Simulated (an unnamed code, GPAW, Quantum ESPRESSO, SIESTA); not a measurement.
**AlRh: programs and potentials compared**

```
CELL_PARAMETERS angstrom
2.97732 0.00000 0.00000
0.00000 2.97732 0.00000
0.00000 0.00000 2.97732
ATOMIC_POSITIONS crystal
Rh 0.50000 0.50000 0.50000
Al 0.00000 0.00000 0.00000
```

The cell comes from a database or a generator and needn't be the stable form of this composition.

Alike in all runs: task equation of state; functional PBEsol; k mesh 9 × 9 × 9; occupations fermi-dirac, width 0.05 eV; no spin polarisation; no spin-orbit coupling.

```json
{"program and potentials": "SIESTA, files PseudoDojo sr-pbesol-0.4.1-standard, DZP (energy shift 0.003 Ry; two zetas on semicore shells)", "plane-wave cutoff (eV)": "-", "notes": "atomic basis", "equilibrium volume (Å³/atom)": "13.19", "bulk modulus (GPa)": "213.8"}
{"program and potentials": "GPAW, PAW data sets generated for this functional", "plane-wave cutoff (eV)": "600", "notes": "-", "equilibrium volume (Å³/atom)": "13.24", "bulk modulus (GPa)": "208.6"}
{"program and potentials": "Quantum ESPRESSO, GBRV 1.5 PBEsol", "plane-wave cutoff (eV)": "612", "notes": "-", "equilibrium volume (Å³/atom)": "13.13", "bulk modulus (GPa)": "213.0"}
{"program and potentials": "unnamed code, all-electron LAPW, scalar-relativistic", "plane-wave cutoff (eV)": "-", "notes": "-", "equilibrium volume (Å³/atom)": "13.12", "bulk modulus (GPa)": "212.2"}
```

The equilibrium volume spans 13.12 (unnamed code, all-electron LAPW, scalar-relativistic) to 13.24 Å³/atom (GPAW, PAW data sets generated for this functional), with all-electron results at 13.12. The bulk modulus spans 208.6 (GPAW, PAW data sets generated for this functional) to 213.8 GPa (SIESTA, files PseudoDojo sr-pbesol-0.4.1-standard, DZP (energy shift 0.003 Ry; two zetas on semicore shells)), with all-electron results at 212.2. Rows in atomic bases carry the error of their basis and grid, which can be large. For a metal such a mesh isn't converged, which the comparison doesn't need.

The functional is the same throughout but for its coding, so the spread measures potentials, basis and numerics; runs on potential files found faulty are left out.

Wall time of the runs with 2 atoms in the input: PBEsol equation of state in the unnamed code, 51 s on one thread. The times give a sense of scale. The hosts were shared, so the times are rough. The unnamed code was a development build. The version of Quantum ESPRESSO was 7.5.
